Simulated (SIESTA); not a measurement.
Crystal: ScF3.

```
Sc F
1.0
     4.01245    0.00000    0.00000
     0.00000    4.01245    0.00000
     0.00000    0.00000    4.01245
Sc F
1 3
Direct
  0.00000 0.00000 0.00000
  0.00000 0.00000 0.50000
  0.00000 0.50000 0.00000
  0.50000 0.00000 0.00000
```

Base run:

```yaml
Program: SIESTA 5.4.2
Functional: PBE
Potentials_or_basis: PseudoDojo 0.4 standard (PBE files)
Basis: DZ (energy shift 0.002 Ry; radii capped at 9.5 bohr)
Grid_cutoff: 800 Ry
Energy_shift: 0.002 Ry
k_mesh: 7 × 7 × 7
Occupations: fermi-dirac, width 0.05 eV
Spin: no spin polarisation
```

Its results: band gap on the k mesh 5.92 eV, indirect (least direct gap 6.45 eV); pressure 3.6 GPa.

Question: The run is repeated on the same cell with these changes: potentials or basis from PseudoDojo 0.4 standard (PBE files) to SG15 1.2 (PBE files) or PseudoDojo by element; basis from DZ (energy shift 0.002 Ry; radii capped at 9.5 bohr) to DZP (energy shift 0.002 Ry). What comes out?

Answer: Band gap on the k mesh 6.00 eV, indirect (least direct gap 6.52 eV); pressure 4.7 GPa.

Caveats: semicore shells carry a single zeta, which can move pressures by several GPa and volumes by a few percent; the basis of atomic orbitals isn't converged, which shifts pressures, moduli and gaps; the basis has no polarisation orbitals (some runs).

Time and hardware: of two timed runs behind this (PBE band structure; inputs of 4 atoms), the shorter needed 26 s of wall time and the longer 44 s, on one thread of Arm Neoverse V1. The hosts were shared with other jobs.
